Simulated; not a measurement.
Input and command of a plane-wave DFT calculation:

```yaml
crystal:
  lattice:
    - [0.0, 4.018212671, 4.018212671]
    - [4.018212671, 0.0, 4.018212671]
    - [3.9548713875, 3.9548713875, 0.0633412835]
  atoms:
    - { symbol: Na, position: [0.5, 0.5, 0.5] }
    - { symbol: Na, position: [0.75, 0.75, 0.75] }
    - { symbol: Ag, position: [0.125, 0.125, 0.125] }
    - { symbol: Ag, position: [0.625, 0.125, 0.125] }
    - { symbol: Ag, position: [0.125, 0.125, 0.625] }
    - { symbol: Ag, position: [0.125, 0.625, 0.125] }
basis:
  ecutwfc: 500
kpoints:
  mp_grid: { grid: [8, 8, 8] }
hamiltonian:
  xc: r2scan
scf:
  occupations: { method: gaussian, width: 0.1 }
output:
  forces: true
  stress: true
  eigenvalues: true
relax:
  adjacent_minimum: "off"
  f_tol: 0.008
  max_steps: 40
  cell: { stress_tol: 0.015, fix: [a, b, gamma] }
```

```bash
dft run input.yaml --threads 1 --pin off --max-ram 2560MiB --backend cpu --events-out ev --progress --plain --runs-dir out
```

Processor: Arm Neoverse V1, 1 thread, on a host shared with other jobs.

Question: How long does it run, and how much memory does it take?

Answer: About 2.9 min on 1 thread of Arm Neoverse V1, with other jobs on the host, peak memory 1 GiB. It solves 57 bands at 65 k points (the mesh reduced by symmetry) with about 3221 plane waves (on the last cell), in 22 SCF iterations over 3 ionic steps.
